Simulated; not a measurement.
# One structure, 3 elements: HfNi, HfPd, HfPt

Plane-wave DFT with scalar-relativistic PAW potentials, cutoff 420 eV, Γ-centred meshes chosen by cell and gap, Gaussian smearing with energies taken to zero width. Every cell was relaxed (cell and atoms) in a run of its own, within the symmetry of its start. Functional: PBE.

All members share space group Cmcm and the same sites; only the element on one set of sites changes (Ni, Pd, Pt). Members needn't be the stable form of their composition. Energies over the elements, where given, are against the elements' standard states in the same functional (H₂, N₂, O₂ and halogens uncorrected, Hg as a solid). The first member:

Space group Cmcm (No. 63). a = 3.257 Å, b = 9.851 Å, c = 4.082 Å, α = 90.00°, β = 90.00°, γ = 90.00°
| atom | site | symmetry | x | y | z |
| --- | --- | --- | --- | --- | --- |
| Hf | 4c | m2m | 0.5000 | 0.6399 | 0.7500 |
| Ni | 4c | m2m | 0.5000 | 0.9162 | 0.7500 |

| compound | V (Å³/atom) | a (Å) | b (Å) | c (Å) | energy over elements (eV/atom) |
| --- | --- | --- | --- | --- | --- |
| HfNi | 16.37 | 3.257 | 9.851 | 4.082 | -0.509 |
| HfPt | 19.00 | 3.403 | 10.362 | 4.310 | -1.115 |

Problem. Predict the member with Pd.

Solution. V (Å³/atom) 18.86, a (Å) 3.336, b (Å) 10.326, c (Å) 4.379, energy over elements (eV/atom) -0.663. Interpolating linearly in period between Ni and Pt would give 17.68 Å³/atom (6.2 % too small), with -0.812 eV/atom over the elements. Over the whole series the volume grows at each step down the group; all are metallic on the mesh; binding against the elements strengthens. Pt is hardly larger than Pd here (19.00 against 18.86 Å³/atom), as one expects from the lanthanide contraction and relativistic shrinking of 6s.

Spin-orbit coupling is left out, which matters for the bands of heavy elements. Spin polarisation was left out, and a magnetic state may lie lower.

Cost: 7 timed runs behind this needed 4.2 s to 8.9 min of wall time each (median 17 s), on 1 to 2 threads of Arm Neoverse N1 or Arm Neoverse V2 (where recorded). Launch command of the longest: `dft run input.yaml --threads 2 --pin off --max-ram 5120MiB --backend cpu --events-out ev --progress --plain --runs-dir out`. Some hosts were shared with other jobs. The program was a development build.
